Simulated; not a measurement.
A plane-wave DFT run (scalar-relativistic PAW potentials unless the input names others): input and command.

```yaml
crystal:
  lattice:
    - [0.0, 4.143020456, 4.143020456]
    - [4.143020456, 0.0, 4.143020456]
    - [4.143020456, 4.143020456, 0.0]
  atoms:
    - { symbol: Ba, position: [0.2591584755, 0.2408415245, 0.2591584755] }
    - { symbol: Ba, position: [0.7591584755, 0.7408415245, 0.7591584755] }
    - { symbol: Sc, position: [0.4960926852, 0.5039073148, 0.4960926852] }
    - { symbol: Nb, position: [-0.0076359359, 0.0076359359, -0.0076359359] }
    - { symbol: O, position: [0.7390541546, 0.2609458454, 0.224740376] }
    - { symbol: O, position: [0.224740376, 0.775259624, 0.7390541546] }
    - { symbol: O, position: [0.2280976472, 0.7719023528, 0.2280976472] }
    - { symbol: O, position: [0.7424114258, 0.2575885742, 0.7424114258] }
    - { symbol: O, position: [0.224740376, 0.2609458454, 0.7390541546] }
    - { symbol: O, position: [0.7390541546, 0.775259624, 0.224740376] }
basis:
  ecutwfc: 420
kpoints:
  mp_grid: { grid: [6, 6, 6] }
hamiltonian:
  xc: pbe
  pseudopotentials: { kind: nc }
scf:
  occupations: { method: gaussian, width: 0.05 }
  max_iter: 100
output:
  forces: true
  eigenvalues: true
  stress: true
magnetization:
  spin_polarized: true
  spin_orbit: true
```

```bash
dft run input.yaml --threads 2 --pin off --max-ram 5120MiB --backend cpu --events-out ev --progress --plain --runs-dir out
```

Task: Will this input run?

Result: The program refuses it, because of spin-orbit coupling on scalar files and without noncollinear: true (magnetization: not typed → {"spin_polarized": true, "spin_orbit": true}; hamiltonian.pseudopotentials: not typed → {"kind": "nc"}). Without those keys it is accepted.

Abridged log:
```
Error: 2 input errors — fix all and re-run
  1. inconsistent input (magnetization.spin_orbit, magnetization.noncollinear): true requires noncollinear: true — spin–orbit coupling acts on 2-spinor wavefunctions; set both flags
  2. inconsistent input (magnetization.spin_orbit, hamiltonian.pseudopotentials.kind): true requires a fully-relativistic hamiltonian.pseudopotentials.kind (nc_fr or paw_fr), or kind: all_electron without datasets and paw, which then solves Dirac's equation on LAPW. paw_fr resolves this project's PAW files (source: dft) by j as it reads them
```